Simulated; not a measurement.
**ThSb: relaxation of cell and atoms with r2SCAN**

Crystal: ThSb.

```
Th Sb
1.0
     0.00000    3.15900    3.15900
     3.15900    0.00000    3.15900
     3.15900    3.15900    0.00000
Th Sb
1 1
Direct
  0.00000 0.00000 0.00000
  0.50000 0.50000 0.50000
```

* Program: an electronic-structure code
* Task: relaxation of cell and atoms
* Functional: r2SCAN
* Potentials or basis: built-in PAW
* Cutoff: 500 eV (not typed: the program's choice for these potentials)
* k mesh: 7 × 7 × 7
* Occupations: fermi-dirac, width 0.05 eV
* Spin: no spin polarisation

The relaxed volume is 32.40 Å³/atom. The relaxed cell is a = 4.509 Å, b = 4.509 Å, c = 4.509 Å, α = 60.00°, β = 60.00°, γ = 60.00°. The space group after relaxing (to 0.05 Å) is Fm-3m (No. 225) and the energy gained by relaxing is 6.4 meV/atom. The ionic steps are 4, the pressure after relaxing is 0.0 GPa and the band gap on the k mesh is none (metal or under the smearing width).

Step by step:
```tsv
step	energy change (eV)	largest force (eV/Å)	volume (Å³)
1	0.0000	0.0000	63.05
2	-0.0125	0.0000	64.92
3	-0.0126	0.0000	64.80
4	-0.0129	0.0000	64.80
```

Final structure:
```yaml
crystal:
  lattice:
    - [0.00000, 3.18801, 3.18801]
    - [3.18801, 0.00000, 3.18801]
    - [3.18801, 3.18801, 0.00000]
  atoms:
    - { symbol: Th, position: [0.00000, 0.00000, 0.00000] }
    - { symbol: Sb, position: [0.50000, 0.50000, 0.50000] }
```

Levels at points of the mesh, in eV from the Fermi level:
```tsv
k point	band 12	band 13	band 14	band 15	band 16	band 17
(0.00, 0.00, 0.00)	-1.49	-1.49	-0.04	-0.04	-0.04	0.75
```

Wall time 17 s on 2 threads of Arm Neoverse V1, with other jobs on the host, peak memory 0.56 GiB.

Caveat: the magnetic or orbital state may not be the lowest; the plane-wave basis is chosen anew once the cell has moved, so the energies of steps on either side of that aren't comparable; spin-orbit coupling is left out, which moves the levels of the heavy elements; the PAW data sets come from PBE, with cores solved anew for the run's functional, which leaves a small shift of forces and pressure. Zero-point motion and thermal expansion aren't in these numbers.
